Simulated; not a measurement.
TiClO:

```
CELL_PARAMETERS angstrom
3.38000 0.00000 0.00000
0.00000 3.79000 0.00000
0.00000 0.00000 8.03000
ATOMIC_POSITIONS crystal
Ti 0.50000 0.00000 0.87800
Ti 0.00000 0.50000 0.12200
Cl 0.00000 0.00000 0.68000
Cl 0.50000 0.50000 0.32000
O 0.00000 0.00000 0.06500
O 0.50000 0.50000 0.93500
```

```yaml
Program: an electronic-structure code
Task: single point
Functional: PBE
Potentials_or_basis: all-electron LAPW, scalar-relativistic
Cutoff: 407 eV (chosen from the basis error)
Basis_error_allowed: 0.001 eV/atom
k_mesh: 8 × 7 × 4
Occupations: fermi-dirac, width 0.05 eV
Spin: no spin polarisation
```

On this cell: pressure 2.2 GPa; largest force 1.682 eV/Å; band gap on the k mesh none (metal or under the smearing width).

The same run follows on a disturbed copy (atoms moved at random, drawn with an rms of 0.05 Å):

```
Ti Cl O
1.0
     3.38000    0.00000    0.00000
     0.00000    3.79000    0.00000
     0.00000    0.00000    8.03000
Ti Cl O
2 2 2
Cartesian
  1.6945 0.0200 7.0458
  0.0307 1.9123 0.9546
  -0.0580 0.0139 5.5036
  1.6996 1.8855 2.5778
  -0.0095 0.0231 0.4982
  1.6655 1.9156 7.5258
```

Q: What does the disturbed cell give?

A: The energy (extrapolated to zero smearing) moves by +7.8 meV/atom; pressure 3.1 GPa; largest force 2.320 eV/Å; band gap on the k mesh none (metal or under the smearing width).

Forces in eV/Å, atoms in the order of the input:
```
Ti  -0.507  0.006  2.264
Ti  -0.171  0.045 -1.241
Cl   0.554  0.000 -1.998
Cl   0.069  0.022  0.999
O   -0.039 -0.073 -0.088
O    0.094 -0.001  0.064
```

Stress tensor (GPa, compression positive):
```
 0.56 -0.01 -1.43
-0.01  1.48  0.07
-1.43  0.07  7.33
```

Caveats: the cell's inner coordinates are idealised or old, which leaves forces on the atoms; semilocal functionals often make such compounds metallic where correlation or magnetic order opens a gap, which also shifts bond lengths; this functional lacks dispersion, which binds the layers, so the pressure and a relaxed spacing across them are unreliable (some runs).

Of two timed runs behind this (PBE single point; inputs of 6 atoms), the shorter needed 24 s of wall time and the longer 83 s, on 4 threads of AMD EPYC 9R14 (Zen 4). Launch command: `dft run input.yaml --threads 4 --pin off --max-ram 12288MiB --backend cpu --events-out ev --progress --plain --runs-dir out`. The hosts were shared, and the program was a development build.
